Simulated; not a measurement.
**GdIn3: the effect of starting spin order**

The system is GdIn3.

```
CELL_PARAMETERS angstrom
4.63934 0.00000 0.00000
0.00000 4.63934 0.00000
0.00000 0.00000 4.63934
ATOMIC_POSITIONS crystal
Gd 0.00000 0.00000 0.00000
In 0.50000 0.50000 0.00000
In 0.00000 0.50000 0.50000
In 0.50000 0.00000 0.50000
```

The cell comes from a database or a generator and needn't be the stable form of this composition.

Alike in all runs:

* Program: an electronic-structure code
* Task: single point
* Functional: PBE
* Potentials or basis: built-in PAW
* Cutoff: 420 eV (not typed: the program's choice for these potentials)
* k mesh: 6 × 6 × 6
* Occupations: fermi-dirac, width 0.05 eV

```csv
starting spin order,spin,starting moments,energy over the lowest run (meV/atom),pressure (GPa),final net moment (μB),final largest site moment (μB)
spin off,no spin polarisation,-,?,?,?,?
fm,"collinear spin, ferromagnetic start","[7.0, 0.0, 0.0, 0.0] μB",0.0,1.3,7.02,7.00
random,"collinear spin, random start","[-6.95, 0.0, 0.0, 0.0] μB",0.0,1.3,-7.02,7.00
```

Task: What does the run with starting spin order spin off give?

Result: Energy over the lowest run 1855.6 meV/atom; pressure 0.9 GPa; final net moment 0.00 μB; final largest site moment 0.00 μB.

Time and hardware: 3 timed runs behind this (PBE single point; inputs of 4 atoms) needed 3.5 to 10 s of wall time each, on 2 threads of Arm Neoverse V1. Launch command: `dft run input.yaml --threads 2 --pin off --max-ram 5632MiB --backend cpu --events-out ev --progress --plain --runs-dir out`. The hosts were shared, so the times are rough. The program was a development build.
